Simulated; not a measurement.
# Al3Ni2: a strain scan

This session takes Al3Ni2 and sets out to see how energy and stress answer to the strain pattern (0, 1, 0, 0, 0, 0).

Computed with an electronic-structure code (DFT PBEsol, scalar-relativistic, plane waves, PAW, unless a step's input says otherwise).

1 further run of the same task is left out (set aside as unsound or not needed).

## (1) The starting structure

Symmetry: P-3m1, No. 164, trigonal system. Conventional cell: a = 4.003 Å, b = 4.003 Å, c = 4.859 Å, α = 90.00°, β = 90.00°, γ = 120.00°. Al (site symmetry -3m) has 6 Ni at 2.42 Å as nearest neighbours. Al (site symmetry 3m) is surrounded by 5 Ni at 2.42 to 2.52 Å and 3 Al at 2.72 Å. Ni (site symmetry 3m) has 8 Al at 2.42 to 2.52 Å and 3 Ni at 2.71 Å as nearest neighbours.

Structure file:

```xyz
5
Lattice="4.0031 0.0000 0.0000 -2.0016 3.4668 0.0000 0.0000 0.0000 4.8595" Properties=species:S:1:pos:R:3 pbc="T T T"
Al    0.0000    0.0000    0.0000
Al    0.0000    2.3112    3.1479
Al    2.0016    1.1556    1.7116
Ni    0.0000    2.3112    0.7074
Ni    2.0016    1.1556    4.1521
```

It goes back to an entry of the Materials Project, which need not be the stable form.

This cell was relaxed beforehand with the same method: volume 13.49 Å³/atom, gap on the mesh none (metal).

## (2) Zero of energy

Reference values: F = -13186.6991 eV; pressure 0.02 GPa; largest force 0.008 eV/Å; gap on the mesh none (metal). It was computed beforehand with the settings of the runs below.

## (3) Next: a strain scan

The cell is strained by ε times the Voigt pattern (0, 1, 0, 0, 0, 0) (xx, yy, zz, yz, xz, xy; engineering shear), with fractional coordinates fixed (clamped ions). The stress on the pattern is the sum of the stress components weighted by it, tension positive.

## (4) ε = -0.0400

File input.yaml:

```yaml
crystal:
  lattice:
    - [4.0031396383, 0.0, 0.0]
    - [-2.0015698192, 3.3281477968, 0.0]
    - [0.0, 0.0, 4.8594646093]
  atoms:
    - { symbol: Al, position: [0.0, 0.0, 0.0] }
    - { symbol: Al, position: [0.3333333333, 0.6666666667, 0.6477829058] }
    - { symbol: Al, position: [0.6666666667, 0.3333333333, 0.3522170942] }
    - { symbol: Ni, position: [0.3333333333, 0.6666666667, 0.1455709071] }
    - { symbol: Ni, position: [0.6666666667, 0.3333333333, 0.8544290929] }
basis:
  ecutwfc: 420
kpoints:
  mp_grid: { grid: [12, 12, 10] }
hamiltonian:
  xc: pbesol
scf:
  occupations: { method: gaussian, width: 0.15 }
output:
  forces: true
  stress: true
  eigenvalues: true
```

On the command line:

```sh
$ dft run input.yaml --threads 1 --pin off --max-ram 2560MiB --backend cpu --events-out ev --progress --plain --runs-dir out
```

Standard output, cut to the lines that bear on the results:

```text
Warning: RAYON_NUM_THREADS=1 ignored (pool sized by the plan → 1); use --threads N
[...]
Pseudopotentials: kind: paw
Pseudopotential: Al, paw, valence charge 3, recommended cutoff 420 eV (normal), Al.paw
Pseudopotential: Ni, paw, valence charge 18, recommended cutoff 420 eV (normal), Ni.paw
Functional definition: PBEsol
[...]
Crystal: 5 atoms, lattice volume = 64.743 Å³
Basis set: ecut = 420 eV, 1269 PW (Γ), exchange–correlation on 54×54×72 points (8 copies of the dense FFT grid, shifted against one another)
Bands: 28, of which v1, the nominal top of the filled ones, is band 23 counted from 1 (22 counted from 0)
Symmetry: 4 space group operations
Space group: C2/m (ITA 12), of the structure as read, at distance tolerance 4.0e-5 Å
k-points: 398 of 1440
[...]
SCF iter   1: F=—  HF=-13186.613085 eV  |F-HF|=—  |Δ(HF+E_count)|=         —  Δρ=1.60e-2  dr2=9.51e-2  ethr=1.77e-3  ⟨swp⟩=6.1  Hψ=50393  notcnv=0
[...]
SCF iter   7: F=-13186.598199 eV  HF=-13186.598199 eV  |F-HF|=2.86e-9  |Δ(HF+E_count)|=   2.76e-9  Δρ=3.99e-6  dr2=1.37e-8  ethr=2.22e-10  ⟨swp⟩=7.6  Hψ=52323  notcnv=0
[...]
SCF converged after 7 iterations
Free energy (F): -13186.598199 eV
[...]
E sigma→0 (E₀):  -13186.590620 eV
Entropy (-TS):   -0.015158 eV (-3.032 meV/atom)
Fermi energy:    11.889471 eV
[...]
--- Forces (eV/Å), atoms counted from 1 ---
  atom   1  Al    -0.00000000     0.00000000     0.00000000
  atom   2  Al     0.00000000    -0.20775161    -0.06096092
  atom   3  Al    -0.00000000     0.20775161     0.06096092
  atom   4  Ni    -0.00000000     0.04595638     0.10465043
  atom   5  Ni     0.00000000    -0.04595638    -0.10465043
[...]
--- Stress (GPa, compression-positive) ---
        3.370068      -0.000000      -0.000000
       -0.000000      12.607165       0.370574
       -0.000000       0.370574       3.547677
  P = ⅓ Tr σ = 6.5083 GPa (65.083 kbar)
--- Band table (eV; the first three rows and the last of 398) ---
  k-point 0: bands = ["-91.2839", "-91.2773", "-51.8632", "-51.8459", "-51.8394", "-51.8317", "-51.8105", "-51.8082", "1.0287", "6.3817", "6.7950", "8.0723", "8.1555", "8.6664", "8.7286", "9.6436", "9.6943", "10.0311", "10.1058", "10.1836", "10.5329", "13.1809", "13.3910", "15.1537", [...]
[...]
```

It took 35 s on 1 thread of Arm Neoverse V2, shared host; peak memory 0.71 GiB.

## (5) ε = 0.0300

Changes to input.yaml since step 4:

```diff
@@ -3,3 +3,3 @@
     - [4.0031396383, 0.0, 0.0]
-    - [-2.0015698192, 3.3281477968, 0.0]
+    - [-2.0015698192, 3.5708252403, 0.0]
     - [0.0, 0.0, 4.8594646093]
```

On the command line:

```sh
$ dft run input.yaml --threads 1 --pin off --max-ram 2560MiB --backend cpu --events-out ev --progress --plain --runs-dir out
```

Standard output, cut to the lines that bear on the results:

```text
Warning: RAYON_NUM_THREADS=1 ignored (pool sized by the plan → 1); use --threads N
[...]
[... 4 set-up lines as earlier in the session ...]
[...]
Crystal: 5 atoms, lattice volume = 69.464 Å³
Basis set: ecut = 420 eV, 1361 PW (Γ), exchange–correlation on 54×60×72 points (8 copies of the dense FFT grid, shifted against one another)
Bands: 28, of which v1, the nominal top of the filled ones, is band 23 counted from 1 (22 counted from 0)
[... 1 set-up line as earlier in the session ...]
Space group: C2/m (ITA 12), of the structure as read, at distance tolerance 4.1e-5 Å
k-points: 398 of 1440
[...]
SCF iter   1: F=—  HF=-13186.662448 eV  |F-HF|=—  |Δ(HF+E_count)|=         —  Δρ=1.31e-2  dr2=6.62e-2  ethr=1.77e-3  ⟨swp⟩=6.1  Hψ=49923  notcnv=0
[...]
SCF iter   7: F=-13186.652091 eV  HF=-13186.652091 eV  |F-HF|=3.64e-9  |Δ(HF+E_count)|=   4.09e-9  Δρ=3.72e-6  dr2=1.87e-8  ethr=2.22e-10  ⟨swp⟩=7.4  Hψ=50768  notcnv=0
[...]
SCF converged after 7 iterations
Free energy (F): -13186.652091 eV
[...]
E sigma→0 (E₀):  -13186.644398 eV
Entropy (-TS):   -0.015386 eV (-3.077 meV/atom)
Fermi energy:    10.868283 eV
[...]
--- Forces (eV/Å), atoms counted from 1 ---
  atom   1  Al     0.00000000     0.00000000     0.00000000
  atom   2  Al    -0.00000000     0.09123159     0.01406546
  atom   3  Al     0.00000000    -0.09123159    -0.01406546
  atom   4  Ni     0.00000000    -0.02311874    -0.04788647
  atom   5  Ni    -0.00000000     0.02311874     0.04788647
[...]
--- Stress (GPa, compression-positive) ---
       -2.252802       0.000000       0.000000
        0.000000      -7.171568      -0.024449
        0.000000      -0.024449      -1.920777
  P = ⅓ Tr σ = -3.7817 GPa (-37.817 kbar)
--- Band table (eV; the first three rows and the last of 398) ---
[... band rows left out ...]
[...]
```

Run time: 37 s. Hardware: 1 thread of Arm Neoverse V2, shared host; peak memory 0.74 GiB.

## (6) At ε = -0.0200

Changes to input.yaml since step 5:

```diff
@@ -3,3 +3,3 @@
     - [4.0031396383, 0.0, 0.0]
-    - [-2.0015698192, 3.5708252403, 0.0]
+    - [-2.0015698192, 3.3974842092, 0.0]
     - [0.0, 0.0, 4.8594646093]
```

On the command line:

```sh
$ dft run input.yaml --threads 1 --pin off --max-ram 2560MiB --backend cpu --events-out ev --progress --plain --runs-dir out
```

Standard output, cut to the lines that bear on the results:

```text
[...]
SCF converged after 7 iterations
Free energy (F): -13186.675119 eV
[...]
E sigma→0 (E₀):  -13186.667405 eV
Entropy (-TS):   -0.015427 eV (-3.085 meV/atom)
Fermi energy:    11.581375 eV
[...]
--- Forces (eV/Å), atoms counted from 1 ---
  atom   1  Al    -0.00000000     0.00000000     0.00000000
  atom   2  Al     0.00000000    -0.09009643    -0.03112741
  atom   3  Al    -0.00000000     0.09009643     0.03112741
  atom   4  Ni    -0.00000000     0.02047904     0.05225265
  atom   5  Ni     0.00000000    -0.02047904    -0.05225265
[...]
--- Stress (GPa, compression-positive) ---
        1.634511      -0.000000      -0.000000
       -0.000000       5.834856       0.125429
       -0.000000       0.125430       1.640572
  P = ⅓ Tr σ = 3.0366 GPa (30.366 kbar)
--- Band table (eV; the first three rows and the last of 398) ---
  k-point 0: bands = ["-91.5433", "-91.5374", "-52.1205", "-52.1044", "-52.0956", "-52.0900", "-52.0708", "-52.0674", "0.8619", "6.2119", "6.6142", "7.8821", "7.9225", "8.4686", "8.4983", "9.4061", "9.4289", "9.7850", "9.8572", "9.8947", "10.2602", "12.8570", "12.9652", "14.7947", [...]
[...]
```

Run time: 35 s. Hardware: 1 thread of Arm Neoverse V2, shared host; peak memory 0.72 GiB.

## (7) ε = 0.0100

Changes to input.yaml since step 6:

```diff
@@ -3,3 +3,3 @@
     - [4.0031396383, 0.0, 0.0]
-    - [-2.0015698192, 3.3974842092, 0.0]
+    - [-2.0015698192, 3.5014888279, 0.0]
     - [0.0, 0.0, 4.8594646093]
```

On the command line:

```sh
$ dft run input.yaml --threads 1 --pin off --max-ram 2560MiB --backend cpu --events-out ev --progress --plain --runs-dir out
```

Standard output, cut to the lines that bear on the results:

```text
Warning: RAYON_NUM_THREADS=1 ignored (pool sized by the plan → 1); use --threads N
[...]
[... 4 set-up lines as earlier in the session ...]
[...]
Crystal: 5 atoms, lattice volume = 68.115 Å³
Basis set: ecut = 420 eV, 1345 PW (Γ), exchange–correlation on 54×54×72 points (8 copies of the dense FFT grid, shifted against one another)
Bands: 28, of which v1, the nominal top of the filled ones, is band 23 counted from 1 (22 counted from 0)
[... 2 set-up lines as earlier in the session ...]
k-points: 398 of 1440
[...]
SCF iter   1: F=—  HF=-13186.704980 eV  |F-HF|=—  |Δ(HF+E_count)|=         —  Δρ=1.38e-2  dr2=7.27e-2  ethr=1.77e-3  ⟨swp⟩=6.0  Hψ=49810  notcnv=0
[...]
SCF iter   7: F=-13186.693640 eV  HF=-13186.693640 eV  |F-HF|=2.90e-9  |Δ(HF+E_count)|=   5.63e-9  Δρ=3.80e-6  dr2=1.79e-8  ethr=2.22e-10  ⟨swp⟩=7.4  Hψ=51485  notcnv=0
[...]
SCF converged after 7 iterations
Free energy (F): -13186.693640 eV
[...]
E sigma→0 (E₀):  -13186.685867 eV
Entropy (-TS):   -0.015545 eV (-3.109 meV/atom)
Fermi energy:    11.145496 eV
[...]
--- Forces (eV/Å), atoms counted from 1 ---
  atom   1  Al     0.00000000     0.00000000     0.00000000
  atom   2  Al    -0.00000000     0.03589096     0.00073934
  atom   3  Al     0.00000000    -0.03589096    -0.00073934
  atom   4  Ni     0.00000000    -0.00857828    -0.01251361
  atom   5  Ni    -0.00000000     0.00857828     0.01251361
[...]
--- Stress (GPa, compression-positive) ---
       -0.761048       0.000000       0.000000
        0.000000      -2.573952      -0.027311
        0.000000      -0.027311      -0.685917
  P = ⅓ Tr σ = -1.3403 GPa (-13.403 kbar)
--- Band table (eV; the first three rows and the last of 398) ---
[... band rows left out ...]
[...]
```

Wall time 37 s (1 thread of Arm Neoverse V2, shared host); peak memory 0.73 GiB.

## (8) Point ε = 0.0400

Changes to input.yaml since step 7:

```diff
@@ -3,3 +3,3 @@
     - [4.0031396383, 0.0, 0.0]
-    - [-2.0015698192, 3.5014888279, 0.0]
+    - [-2.0015698192, 3.6054934465, 0.0]
     - [0.0, 0.0, 4.8594646093]
```

On the command line:

```sh
$ dft run input.yaml --threads 1 --pin off --max-ram 2560MiB --backend cpu --events-out ev --progress --plain --runs-dir out
```

Standard output, cut to the lines that bear on the results:

```text
[...]
SCF converged after 7 iterations
Free energy (F): -13186.617568 eV
[...]
E sigma→0 (E₀):  -13186.609893 eV
Entropy (-TS):   -0.015350 eV (-3.070 meV/atom)
Fermi energy:    10.733049 eV
[...]
--- Forces (eV/Å), atoms counted from 1 ---
  atom   1  Al    -0.00000000     0.00000000     0.00000000
  atom   2  Al    -0.00000000     0.11143571     0.01850174
  atom   3  Al     0.00000000    -0.11143571    -0.01850174
  atom   4  Ni     0.00000000    -0.02935342    -0.06344005
  atom   5  Ni    -0.00000000     0.02935342     0.06344005
[...]
--- Stress (GPa, compression-positive) ---
       -2.974024       0.000000      -0.000000
        0.000000      -9.203507       0.001318
       -0.000000       0.001318      -2.453296
  P = ⅓ Tr σ = -4.8769 GPa (-48.769 kbar)
--- Band table (eV; the first three rows and the last of 398) ---
  k-point 0: bands = ["-92.2627", "-92.2584", "-52.8518", "-52.8405", "-52.8056", "-52.7940", "-52.7858", "-52.7760", "0.4045", "5.7329", "6.1046", "7.2779", "7.3525", "7.8580", "7.9099", "8.6960", "8.7283", "9.0886", "9.0985", "9.1634", "9.5002", "11.7388", "11.9705", "13.5258", [...]
[...]
```

It took 38 s on 1 thread of Arm Neoverse V2, shared host; peak memory 0.74 GiB.

## (9) Point ε = -0.0300

Changes to input.yaml since step 8:

```diff
@@ -3,3 +3,3 @@
     - [4.0031396383, 0.0, 0.0]
-    - [-2.0015698192, 3.6054934465, 0.0]
+    - [-2.0015698192, 3.362816003, 0.0]
     - [0.0, 0.0, 4.8594646093]
@@ -23 +23,5 @@
   eigenvalues: true
+  write_density: true
+  write_potential: true
+  elf: true
+  volumetric_format: npy
```

On the command line:

```sh
$ dft run input.yaml --threads 1 --pin off --max-ram 2560MiB --backend cpu --events-out ev --progress --plain --runs-dir out
```

Standard output, cut to the lines that bear on the results:

```text
Warning: RAYON_NUM_THREADS=1 ignored (pool sized by the plan → 1); use --threads N
[...]
[... 4 set-up lines as earlier in the session ...]
[...]
Crystal: 5 atoms, lattice volume = 65.417 Å³
Basis set: ecut = 420 eV, 1289 PW (Γ), exchange–correlation on 54×54×72 points (8 copies of the dense FFT grid, shifted against one another)
Bands: 28, of which v1, the nominal top of the filled ones, is band 23 counted from 1 (22 counted from 0)
[... 2 set-up lines as earlier in the session ...]
k-points: 398 of 1440
[...]
SCF iter   1: F=—  HF=-13186.657899 eV  |F-HF|=—  |Δ(HF+E_count)|=         —  Δρ=1.55e-2  dr2=9.01e-2  ethr=1.77e-3  ⟨swp⟩=6.1  Hψ=50284  notcnv=0
[...]
SCF iter   7: F=-13186.643782 eV  HF=-13186.643782 eV  |F-HF|=2.82e-9  |Δ(HF+E_count)|=   7.10e-9  Δρ=3.92e-6  dr2=1.48e-8  ethr=2.22e-10  ⟨swp⟩=11.2  Hψ=80719  notcnv=0
[...]
SCF converged after 7 iterations
Free energy (F): -13186.643782 eV
[...]
E sigma→0 (E₀):  -13186.636143 eV
Entropy (-TS):   -0.015279 eV (-3.056 meV/atom)
Fermi energy:    11.733354 eV
[...]
--- Forces (eV/Å), atoms counted from 1 ---
  atom   1  Al     0.00000000     0.00000000     0.00000000
  atom   2  Al     0.00000000    -0.14518971    -0.04507661
  atom   3  Al    -0.00000000     0.14518971     0.04507661
  atom   4  Ni    -0.00000000     0.03257375     0.07739193
  atom   5  Ni     0.00000000    -0.03257375    -0.07739193
[...]
--- Stress (GPa, compression-positive) ---
        2.486067      -0.000000      -0.000000
       -0.000000       9.096058       0.230955
       -0.000000       0.230955       2.555341
  P = ⅓ Tr σ = 4.7125 GPa (47.125 kbar)
--- Band table (eV; the first three rows and the last of 398) ---
[... band rows left out ...]
[...]
```

Wall time 42 s (1 thread of Arm Neoverse V2, shared host); peak memory 0.7 GiB.

Axes a, b and c in the maps are those of this run's conventional cell (a, b, c = 6.726, 4.003, 4.859 Å).

Density in a lattice plane of the grid's cell (edges 6.73 and 4.86 Å, at 0.000 of the third edge), which holds Al and Ni.

Ten even steps from ' ' (0.04 e/Å³) to '@' (51.50 e/Å³):
```
                              ::--::            
                            ..++@@++..          
                              ::==::            
                                                
                                                
                                                
                                                
                                                
                                                
                                                
              ::==::                            
            ..++@@++..                          
              ::--::                            
                                                
```
Columns run along the first of these edges and rows up along the second, over one cell in 24 and 14 even steps from the bottom left corner. Atoms in the plane (fractional): Al at (0.00, 0.00), Al at (0.67, 0.35), Al at (0.33, 0.65), Ni at (0.67, 0.85), Ni at (0.33, 0.15).

ELF in the same plane.

Ten even steps from '0' (0.03) to '9' (0.70):
```
002776433344323565335720
125787776676324797435762
345777632367533565324664
234565100027743333234543
112343001017975434455421
001244100038999999875310
001257766799999766775210
001357899999983000144210
112455443457971010034321
234543233334772000156543
346642356533576323677754
126753479742367667778752
002753356532344333467720
101663233223432233236610
```
Columns run along the first of these edges and rows up along the second, over one cell in 24 and 14 even steps from the bottom left corner. Atoms in the plane (fractional): Al at (0.00, 0.00), Al at (0.67, 0.35), Al at (0.33, 0.65), Ni at (0.67, 0.85), Ni at (0.33, 0.15).

Both are smooth fields of the valence electrons: close to the nuclei they are not physical.

Outside the cores ELF peaks at 0.70 on the Al–Al line, 1.3 Å from Al; 0.57 on the Al–Ni line, 1.0 Å from Al.

## (10) Point ε = 0.0200

Changes to input.yaml since step 9:

```diff
@@ -3,3 +3,3 @@
     - [4.0031396383, 0.0, 0.0]
-    - [-2.0015698192, 3.362816003, 0.0]
+    - [-2.0015698192, 3.5361570341, 0.0]
     - [0.0, 0.0, 4.8594646093]
```

On the command line:

```sh
$ dft run input.yaml --threads 1 --pin off --max-ram 2560MiB --backend cpu --events-out ev --progress --plain --runs-dir out
```

Standard output, cut to the lines that bear on the results:

```text
[...]
SCF converged after 7 iterations
Free energy (F): -13186.677704 eV
[...]
E sigma→0 (E₀):  -13186.669973 eV
Entropy (-TS):   -0.015463 eV (-3.093 meV/atom)
Fermi energy:    11.005728 eV
[...]
--- Forces (eV/Å), atoms counted from 1 ---
  atom   1  Al     0.00000000     0.00000000     0.00000000
  atom   2  Al    -0.00000000     0.06618002     0.00816630
  atom   3  Al     0.00000000    -0.06618002    -0.00816630
  atom   4  Ni     0.00000000    -0.01623180    -0.03093683
  atom   5  Ni    -0.00000000     0.01623180     0.03093683
[...]
--- Stress (GPa, compression-positive) ---
       -1.515796       0.000000       0.000000
        0.000000      -4.964983      -0.034744
        0.000000      -0.034744      -1.332913
  P = ⅓ Tr σ = -2.6046 GPa (-26.046 kbar)
--- Band table (eV; the first three rows and the last of 398) ---
  k-point 0: bands = ["-92.0317", "-92.0270", "-52.6163", "-52.6033", "-52.5759", "-52.5698", "-52.5551", "-52.5503", "0.5505", "5.8881", "6.2697", "7.4848", "7.5230", "8.0639", "8.0910", "8.9307", "8.9488", "9.3147", "9.3522", "9.3868", "9.7443", "12.1391", "12.2527", "13.9960", [...]
[...]
```

Wall time 43 s (1 thread of Arm Neoverse V2, shared host); peak memory 0.72 GiB.

The maps below are laid out on this run's own conventional cell (a, b, c = 7.072, 4.003, 4.859 Å).

Density in a lattice plane of the grid's cell (edges 7.07 and 4.86 Å, at 0.000 of the third edge), which holds Al and Ni.

Ten even steps from ' ' (0.03 e/Å³) to '@' (55.49 e/Å³):
```
                              ..--..            
                              ==@@==            
                              ::==::            
                                                
                                                
                                                
                                                
                                                
                                                
                                                
              ::==::                            
              ==@@==                            
              ..--..                            
                                                
```
Columns run along the first of these edges and rows up along the second, over one cell in 24 and 14 even steps from the bottom left corner. Atoms in the plane (fractional): Al at (0.00, 0.00), Al at (0.33, 0.65), Al at (0.67, 0.35), Ni at (0.33, 0.15), Ni at (0.67, 0.85).

ELF in the same plane.

Ten even steps from '0' (0.03) to '9' (0.71):
```
002775433344323565325730
125777766776323797424762
345677632377523575324664
223455100038742333234542
012343002017975434455321
001234100038999998875210
000246766799999766764200
001257889999983000143210
012355443457971020034321
224543233324783000155432
346642357532577323677654
126742479732367766777752
003752356532344333457720
201663223222422232236610
```
Columns run along the first of these edges and rows up along the second, over one cell in 24 and 14 even steps from the bottom left corner. Atoms in the plane (fractional): Al at (0.00, 0.00), Al at (0.33, 0.65), Al at (0.67, 0.35), Ni at (0.33, 0.15), Ni at (0.67, 0.85).

Both are smooth fields of the valence electrons: close to the nuclei they are not physical.

Maxima of ELF outside the ion cores: 0.70 beside Al, off the lines to its neighbours, 1.0 Å from Al; 0.70 on the Al–Ni line, 1.0 Å from Al; 0.58 on the Al–Al line, 1.1 Å from Al.

## (11) All points together

Collected from the runs (energy zero: the undisturbed cell):

| ε | ΔE (meV/atom) | stress on the pattern (GPa) | pressure (GPa) |
| --- | --- | --- | --- |
| -0.0400 | 20.2 | -12.61 | 6.5 |
| -0.0300 | 11.1 | -9.10 | 4.7 |
| -0.0200 | 4.8 | -5.83 | 3.0 |
| 0.0000 | 0.0 | -0.01 | 0.0 |
| 0.0100 | 1.1 | 2.57 | -1.3 |
| 0.0200 | 4.3 | 4.96 | -2.6 |
| 0.0300 | 9.4 | 7.17 | -3.8 |
| 0.0400 | 16.3 | 9.20 | -4.9 |

## (12) What came out

| quantity | value |
| --- | --- |
| slope of the stress at ε = 0, from the points at -0.0200, 0 and 0.0100 | 270 GPa |

In words: The slope of the stress at zero strain, 270 GPa, estimates C22 with clamped ions in this Cartesian frame; letting the atoms relax could not make it stiffer. The undisturbed cell stays the lowest of the sampled points. Compression costs more than tension: 20.2 against 16.3 meV/atom at the ends. The final runs have no spin polarisation, so no magnetic state was tried and one may lie lower.
